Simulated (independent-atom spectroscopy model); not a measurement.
Simulated for a thin foil from relativistic binary-encounter-Bethe cross sections with tabulated yields, Coster-Kronig feeding and branching; no absorption or detector response. Only a fixed set of main lines is modelled (Kα, Kβ; from Sc Lℓ, Lη, Lα, Lβ1-4,6,15, Lγ1-3; from Gd Mα and Mβ, which are rough), and Siegbahn partners within 80 eV are merged at their weighted mean. Lines under 0.5 % are left out. Conditions: 80 keV beam, spectrum up to 10 keV.

Task: Every element of the compound shows at least one peak. Which elements are present, and in what ratio?

| energy (keV) | relative intensity |
| --- | --- |
| 0.743 | 7.4 |
| 0.760 | 1.9 |
| 0.851 | 100.0 |
| 0.868 | 27.5 |
| 0.940 | 5.3 |
| 1.185 | 11.8 |
| 1.217 | 4.7 |
| 5.362 | 0.72 |
| 6.054 | 17.4 |
| 6.687 | 1.5 |
| 6.713 | 7.7 |
| 6.832 | 2.1 |
| 7.102 | 3.0 |
| 7.472 | 88.2 |
| 7.790 | 1.3 |
| 8.098 | 0.87 |
| 8.265 | 12.0 |

In this model the signal per atom, relative to the largest, is 1.00 for the peak at 0.851, 0.870 for the peak at 6.054.

Result: GdNi₅. Assignments: 0.743 Ni Lℓ, 0.760 Ni Lη, 0.851 Ni Lα1,2, 0.868 Ni Lβ1, 0.940 Ni Lβ3,4, 1.185 Gd Mα1,2, 1.217 Gd Mβ, 5.362 Gd Lℓ, 6.054 Gd Lα1,2, 6.687 Gd Lβ4, 6.713 Gd Lβ1, 6.832 Gd Lβ3, 7.102 Gd Lβ2,15, 7.472 Ni Kα1,2, 7.790 Gd Lγ1, 8.098 Gd Lγ2,3, 8.265 Ni Kβ1,3. Intensity over signal per atom gives Ni 100.0/1.00 ≈ 100, Gd 17.4/0.870 ≈ 20, in the ratio 5 : 1.
